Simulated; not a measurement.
Runs of the program on Sn2Ir. It takes space group Fm-3m (No. 225, cubic). Conventional cell: a = 6.338 Å, b = 6.338 Å, c = 6.338 Å, α = 90.00°, β = 90.00°, γ = 90.00°. Ir (site symmetry m-3m) has 8 Sn at 2.74 Å as nearest neighbours. Sn (site symmetry -43m) has 4 Ir at 2.74 Å as nearest neighbours.

```tsv
task	level	cell	k mesh	smearing	gap on the mesh (eV)	pressure (GPa)	relaxed volume (Å³/atom)
single point	PBE	as given	7 × 7 × 7	gaussian 0.027 eV	none	5.2	-
phonons	PBEsol	as given	5 × 5 × 5	fermi-dirac 0.05 eV	none	-	-
single point	PBE	as given	7 × 7 × 7	gaussian 0.028 eV	none	5.2	-
relaxation of cell and atoms	RPBE+D4	relaxed	7 × 7 × 7	fermi-dirac 0.05 eV	none	0.0	21.19
relaxation of cell and atoms	revPBE+D3(BJ)	relaxed	7 × 7 × 7	fermi-dirac 0.05 eV	none	0.0	21.15
relaxation of cell and atoms	revPBE+D4	relaxed	7 × 7 × 7	fermi-dirac 0.05 eV	none	0.0	(a)
relaxation of cell and atoms	BLYP+D3(BJ)	relaxed	7 × 7 × 7	fermi-dirac 0.05 eV	none	0.0	(b)
relaxation of cell and atoms	BLYP+D4	relaxed	7 × 7 × 7	fermi-dirac 0.05 eV	none	0.0	22.02
```

Alike in all rows: potentials or basis built-in PAW; no spin polarisation; cutoff (eV) 420.

Question: Estimate the missing entries.

Answer: (a) 21.25; (b) 21.81.

Caveats: the PAW data sets come from PBE, with cores solved anew for the run's functional, which leaves a small shift of forces and pressure (some runs); the plane-wave basis is chosen anew once the cell has moved, so the energies of steps on either side of that aren't comparable (some runs); pairwise dispersion overbinds metals, which lowers pressure and volume (some runs).

A k mesh can miss the band edges, and the runs leave out spin-orbit coupling on Ir, Sn.

A gap of «none» marks a metal or a gap under the smearing width.

Wall time of the runs: PBE single point (2 runs, 3 atoms), 1.3 to 1.7 s each; revPBE+D3(BJ) cell relaxation (3 atoms), 5.8 s; RPBE+D4 cell relaxation (3 atoms), 6.4 s; revPBE+D4 cell relaxation (3 atoms), 6.4 s; BLYP+D3(BJ) cell relaxation (3 atoms), 7.3 s; PBEsol phonon run, 7.4 s; BLYP+D4 cell relaxation (3 atoms), 8 s. They ran on one thread of Intel Xeon at 2.3 GHz. Each time covers all that its run computed. The hosts were shared, and the program was a development build.
